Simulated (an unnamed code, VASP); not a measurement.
**Al2Ru in VASP and in the unnamed code**

INCAR

```
SYSTEM = Al2Ru
PREC     = Accurate       ! precision mode
ENCUT    = 520            ! plane-wave cutoff, eV
EDIFF    = 1E-6           ! SCF threshold, eV
ISMEAR   = 0              ! smearing method
SIGMA    = 0.1            ! smearing width, eV
LREAL    = .False.        ! projectors in reciprocal space
LASPH    = .True.         ! aspherical terms in the spheres
NELM     = 100            ! most SCF steps
ALGO     = Fast           ! electronic algorithm
ISIF     = 2              ! what is computed and relaxed
LWAVE    = .False.        ! write WAVECAR
LCHARG   = .False.        ! write CHGCAR
GGA      = PS             ! functional
NBANDS   = 17             ! bands
```

KPOINTS

```
Automatic mesh
0
Gamma
  4 4 6
  0 0 0
```

File POSCAR:

```
Al2Ru
1.0
   -1.5807629707      1.5969807111      4.2558240651
    1.5463810982     -1.5467208207      4.2245396220
    1.5614469953      1.5274048453     -4.2372475064
Al Ru
2 1
Direct
    0.6367552543      0.6869735162      0.0161113137
    0.3120922035      0.3647170365      0.0264437770
    0.0003896391     -0.0061878737      0.0201273540
```

Input for the unnamed code:

```yaml
crystal:
  lattice:
    - [-1.5807629707, 1.5969807111, 4.2558240651]
    - [1.5463810982, -1.5467208207, 4.224539622]
    - [1.5614469953, 1.5274048453, -4.2372475064]
  atoms:
    - { symbol: Al, position: [0.6367552543, 0.6869735162, 0.0161113137] }
    - { symbol: Al, position: [0.3120922035, 0.3647170365, 0.026443777] }
    - { symbol: Ru, position: [0.0003896391, -0.0061878737, 0.020127354] }
basis:
  ecutwfc: 420
kpoints:
  mp_grid: { grid: [4, 4, 6] }
hamiltonian:
  xc: pbesol
scf:
  occupations: { method: gaussian, width: 0.1 }
output:
  forces: true
  stress: true
  eigenvalues: true
```

Change from the starting cell: kmesh displaced: [4, 4, 6] Gamma-centred.

Alike in both runs: task single point; functional PBEsol; k mesh 4 × 4 × 6; occupations gaussian, width 0.1 eV; no spin polarisation.

|  | VASP | unnamed code |
| --- | --- | --- |
| version | VASP 6.6.1 | unnamed code |
| potentials or method | VASP PAW PBE potentials, release 64 (Al, Ru_pv) | scalar-relativistic, plane waves, PAW |
| plane-wave cutoff (eV) | 520 | 420 |
| valence electrons in the cell | 20 | 22 |

VASP gave:

* gap on the k mesh at the Fermi level (eV): none
* pressure (GPa): -0.4
* largest component of the traceless stress (GPa): 4.39
* rms of the force components (eV/Å): 0.590

Question: Estimate the unnamed code's values.

Answer: gap on the k mesh at the Fermi level (eV): none; pressure (GPa): -0.5; largest component of the traceless stress (GPa): 4.41; rms of the force components (eV/Å): 0.586.

Atom by atom the forces differ by 0.004 eV/Å (rms over components). A gap of «none» marks a metal or a gap that the smearing closes. The functional is the same, so the differences come from potentials, cutoffs and numerics. The two sets of potentials don't hold the same shells in valence.

Caveats: the k mesh is coarse (spacing up to 0.54 Å⁻¹), so the values aren't converged; the PAW data sets were made with another functional, which shifts forces and pressure a little (VASP).

Run times:

|  | VASP | unnamed code |
| --- | --- | --- |
| wall time | not given | 1.6 s |
| run on | 1 core | 1 thread |
| processor | Intel Xeon 6975P-C (Granite Rapids) | Intel Xeon 6975P-C (Granite Rapids) |
| launch command | `mpirun -np 1 vasp_std > vasp.out` | `dft run input.yaml --threads 1 --pin off --max-ram 2560MiB --backend cpu --events-out ev --progress --plain --runs-dir out` |

Each run was timed once on a shared host, so it is rough. A time includes anything else that the run computed. The unnamed code was a development build. These times show the scale of the cost.
